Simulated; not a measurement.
# Sc6Te2Ru: do energies and stresses tell the same story?

All numbers below come from an electronic-structure code, DFT PBE, scalar-relativistic, plane waves, PAW.

Cutoff 420 eV; k points 6×6×10 on the computed 9-atom cell (Γ-centred); Gaussian smearing, width 0.10 eV; no spin polarisation.

Relaxed cell: P-62m, a = 7.767 Å, b = 7.767 Å, c = 3.832 Å, α = 90.00°, β = 90.00°, γ = 120.00°, 9 atoms in the primitive cell. Whether it is the stable form of this composition wasn't checked.

Energies at zero smearing and pressures from the stress tensor, at volumes with shape and atoms relaxed:
| V (Å³/atom) | E − E(first) (meV/atom) | P (GPa) |
| --- | --- | --- |
| 19.575 | 0.00 | 12.06 |
| 20.242 | -42.08 | 8.27 |
| 20.910 | -69.56 | 5.05 |
| 21.577 | -84.64 | 2.31 |
| 22.244 | -89.18 | -0.01 |
| 22.912 | -84.81 | -1.98 |
| 23.579 | -72.94 | -3.63 |
| 24.469 | -47.51 | -5.43 |

Problem. Check P = −dE/dV between neighbouring volumes, and get the bulk modulus from the pressures alone.

Solution. With 1 eV/Å³ = 160.2 GPa:
```json
{"middle V (Å³/atom)": "19.909", "−ΔE/ΔV (GPa)": "10.103", "mean P (GPa)": "10.168"}
{"middle V (Å³/atom)": "20.576", "−ΔE/ΔV (GPa)": "6.599", "mean P (GPa)": "6.661"}
{"middle V (Å³/atom)": "21.243", "−ΔE/ΔV (GPa)": "3.619", "mean P (GPa)": "3.681"}
{"middle V (Å³/atom)": "21.911", "−ΔE/ΔV (GPa)": "1.091", "mean P (GPa)": "1.151"}
{"middle V (Å³/atom)": "22.578", "−ΔE/ΔV (GPa)": "-1.050", "mean P (GPa)": "-0.994"}
{"middle V (Å³/atom)": "23.245", "−ΔE/ΔV (GPa)": "-2.849", "mean P (GPa)": "-2.805"}
{"middle V (Å³/atom)": "24.024", "−ΔE/ΔV (GPa)": "-4.579", "mean P (GPa)": "-4.529"}
```

The two differ by 0.07 GPa at most. The mean of two end pressures misses the average over a step by about ΔV² P″/12, up to 0.05 GPa here; with that taken off 0.03 GPa remains. The stress is the derivative of the free energy, not of the energy at zero smearing, and with free energies 0.01 GPa remains. Around V = 22.244 Å³/atom, the two neighbours give B = −V ΔP/ΔV = 22.244 × 4.29 / 1.335 = 71.5 GPa, against B0 = 71.0 GPa from the Birch–Murnaghan fit of the energies.

Cost: 9 runs of about 42 core-minutes in all, on Arm Neoverse V2 (shared hosts).